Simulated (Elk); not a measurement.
# LiF (Griceite) under changes of volume

One of the cells (8.169 Å³/atom); the others are scaled copies at fixed shape and fractional positions:

```
F Li
1.0
     0.00000    2.01400    2.01400
     2.01400    0.00000    2.01400
     2.01400    2.01400    0.00000
F Li
1 1
Direct
  0.50000 0.50000 0.50000
  0.00000 0.00000 0.00000
```

```yaml
Program: Elk 11.2.3 (patched build)
Functional: LDA
Potentials_or_basis: APW+lo converged
rgkmax: 10
k_mesh: 11 × 11 × 11
Occupations: fermi-dirac, width 0.05 eV
Spin: no spin polarisation
```

```csv
volume (Å³/atom),energy over the lowest point (meV/atom),gap on the mesh (eV)
7.679,0.00,9.40
7.842,3.05,9.19
8.006,?,?
8.169,13.48,8.82
8.333,20.54,8.65
8.496,28.69,8.48
8.659,37.76,8.32
```

Problem. What does the run at 8.006 Å³/atom give?

Solution. Energy over the lowest point 7.60 meV/atom; gap on the mesh 9.00 eV.

Worked out: A Birch-Murnaghan fit of order 3 (a polynomial in V^(-2/3)) to the other rows has its minimum at 7.47 Å³/atom, just outside them, with B0 = V·E''(V) = 84 GPa and B' = 3.9. It gives 7.61 meV/atom at 8.006 Å³/atom, against the run's 7.60. A straight line through the other rows of the gap, of slope -8.96 eV per unit of ln V (its deformation potential), gives 9.01 eV, against the run's 9.00.

Energies are extrapolated to zero smearing.

Caveats: an odd mesh through Γ misses points on the zone boundary, where band edges often lie.

Time and hardware: 7 timed runs behind this (LDA equation of state; inputs of 2 atoms) needed 19 to 21 s of wall time each (median 20 s), on 4 threads of Arm Neoverse V1. Launch command: `OMP_NUM_THREADS=4 elk`. The hosts were shared, so the times are rough.
